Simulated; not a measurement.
YRh, DFT, PBE, all-electron PAW with datasets made for the crystal, scalar-relativistic, run on 1 thread of Arm Neoverse V1 on a shared host.

The cell is COD entry 2310893, as deposited and not checked against the literature; nothing was relaxed.

Command: `dft run input.yaml --threads 1 --pin off --max-ram 2048MiB --backend cpu --events-out ev --progress --plain --runs-dir out`

```yaml
crystal:
  lattice:
    - [3.407, 0.0, 0.0]
    - [0.0, 3.407, 0.0]
    - [0.0, 0.0, 3.407]
  atoms:
    - { symbol: "Y", position: [0.5, 0.5, 0.5] }
    - { symbol: Rh, position: [0.0, 0.0, 0.0] }
kpoints:
  mp_grid: { grid: [11, 11, 11] }
scf:
  occupations: { method: fermi_dirac, width: 0.05 }
hamiltonian:
  xc: pbe
  pseudopotentials: { kind: all_electron, datasets: crystal, nuclear_model: point }
output:
  forces: true
  stress: true
  eigenvalues: true
  efg: { contact_densities: true }
```

Question: How large is the problem that the program sets up?

Answer: 56 irreducible k-points, 341 plane waves at Γ, 21 bands.

Question: About how long does it take, and how much memory does it use?

Answer: 10 s of wall time for 9 SCF iterations, with a peak of 0.44 GiB. Times on shared machines scatter by tens of per cent.

Question: And the same cell and mesh by full-potential LAPW, asked for forces, stress, eigenvalues, on the same hardware?

Answer: 22 s, peak memory 0.36 GiB.
